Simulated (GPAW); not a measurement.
Crystal: TiCuNi2.

```
Cu Ni Ti
1.0
    -1.83678    1.83678    3.57467
     1.83678   -1.83678    3.57467
     1.83678    1.83678   -3.57467
Cu Ni Ti
1 2 1
Direct
  0.50000 0.50000 0.00000
  0.25000 0.75000 0.50000
  0.75000 0.25000 0.50000
  0.00000 0.00000 0.00000
```

The cell comes from a database or a generator and needn't be the stable form of this composition.

Base run:

```yaml
Program: GPAW 26.7.0
Functional: PBEsol
Potentials_or_basis: PAW data sets generated in the run's folder for this functional
Cutoff: 600 eV
Basis: pw
k_mesh: 7 × 7 × 7
Occupations: fermi-dirac, width 0.05 eV
Spin: collinear spin, ferromagnetic start
Starting_moments: "[0.6, 1.0, 1.0, 1.0] μB"
```

Its results: pressure -5.5 GPa; net moment 0.00 μB per cell.

Problem. The run is repeated on the same cell with these changes: functional from PBEsol to LDA; potentials or basis from PAW data sets generated in the run's folder for this functional to the program's PAW data sets (release 1.2.1) made for this functional. What comes out?

Solution. Pressure -12.3 GPa; net moment 0.00 μB per cell.

Caveats: with these Cu and Au data sets, volumes or pressures lay over 1.5 % or 2 GPa off other programs in two to four cells of ten; the stock nickel data set gives pressures a few GPa off other programs.

Not every run made on this cell is shown here.

Wall time of the runs with 4 atoms in the input: PBEsol band structure, 2.7 min on one thread of AMD EPYC 9R45 (Zen 5); LDA band structure, 5.1 min on one thread of Arm Neoverse V2. The times give a sense of scale, and aren't a controlled comparison. The hosts were shared, so the times are rough.
